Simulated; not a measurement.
Sn2Pt under changes of volume

One of the cells (22.102 Å³/atom); the others are scaled copies at fixed shape and fractional positions:

```
Pt Sn
1.0
     0.00000    3.21250    3.21250
     3.21250    0.00000    3.21250
     3.21250    3.21250    0.00000
Pt Sn
1 2
Direct
  0.00000 0.00000 0.00000
  0.75000 0.75000 0.75000
  0.25000 0.25000 0.25000
```

| Quantity | Value |
| --- | --- |
| Program | unnamed code |
| Functional | PBEsol |
| Potentials or basis | built-in PAW |
| Cutoff | 420 eV (not typed: the program's choice for these potentials) |
| k mesh | 7 × 7 × 7 |
| Occupations | fermi-dirac, width 0.05 eV |
| Spin | no spin polarisation |

| volume (Å³/atom) | energy over the lowest point (meV/atom) | pressure (GPa) |
| --- | --- | --- |
| 20.776 | 48.89 | 10.2 |
| 21.218 | 25.06 | 7.0 |
| 21.660 | ? | ? |
| 22.102 | 1.47 | 1.7 |
| 22.544 | 0.00 | -0.5 |
| 22.986 | 4.44 | -2.5 |
| 23.428 | 14.07 | -4.3 |

Q: What does the run at 21.660 Å³/atom give?

A: Energy over the lowest point 9.54 meV/atom; pressure 4.2 GPa.

Worked out: A Birch-Murnaghan fit of order 3 (a polynomial in V^(-2/3)) to the other rows has its minimum at 22.43 Å³/atom with B0 = V·E''(V) = 111 GPa and B' = 4.9. It gives 9.55 meV/atom at 21.660 Å³/atom, against the run's 9.54, and -dE/dV = 4.2 GPa, against 4.2.

Energies are extrapolated to zero smearing.

Caveats: the PAW data sets come from PBE, with cores solved anew for the run's functional, which leaves a small shift of forces and pressure.

Run times: 7 timed runs behind this (PBEsol single point; inputs of 3 atoms) took 1.7 to 2.8 s of wall time each (median 2.1 s), on one thread of Intel Xeon at 2.3 GHz. Launch command: `dft run input.yaml --threads 1 --pin off --max-ram 3584MiB --backend cpu --events-out ev --progress --plain --runs-dir out`. The hosts were shared with other jobs. The program was a development build.
